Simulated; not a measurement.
# What moves the pressure of BeTe?

```xyz
2
Lattice="0.0000 2.8315 2.8315 2.8315 0.0000 2.8315 2.8315 2.8315 0.0000" Properties=species:S:1:pos:R:3 pbc="T T T"
Be    0.0000    0.0000    0.0000
Te    1.4157    1.4157    1.4157
```

Atom numbers follow the list: Be1, Te2.

Structure from Materials Project entry mp-252 (possibly hypothetical), not relaxed further.

Method: DFT, r2SCAN, all-electron LAPW, scalar-relativistic.

Sampling and basis: a Γ-centred 8×8×8 k mesh, Fermi–Dirac smearing of 0.02 eV, basis error target 1 meV/atom, no spin polarisation.

Spin–orbit coupling is off unless a change turns it on.

In this reference run the pressure is -0.2 GPa (positive in compression). Each change below is made alone, on the same k mesh, with fractional coordinates held unless an atom is moved; x, y and z are the Cartesian axes.

Problem. One change shifts the pressure by -3.1 GPa. Which?
A. atom 1 (Be) moved by (0.0000, 0.0000, 0.0300) Å
B. volume scaled by 0.98
C. x and y strained by +3 %, z held
D. volume scaled by 1.02

Solution. C. The others give: volume scaled by 0.98, +1.2 GPa; atom 1 (Be) moved by (0.0000, 0.0000, 0.0300) Å, 0.0 GPa; volume scaled by 1.02, -1.1 GPa.

Cost: 5 timed runs behind this (inputs of 2 atoms) took 8.9 to 21 s of wall time each (median 12 s), on one thread (processor not recorded). Launch command of the longest: `dft run input.yaml --threads 1 --pin off --max-ram 2048MiB --backend cpu --events-out ev --progress --plain --runs-dir out`. The program was a development build.
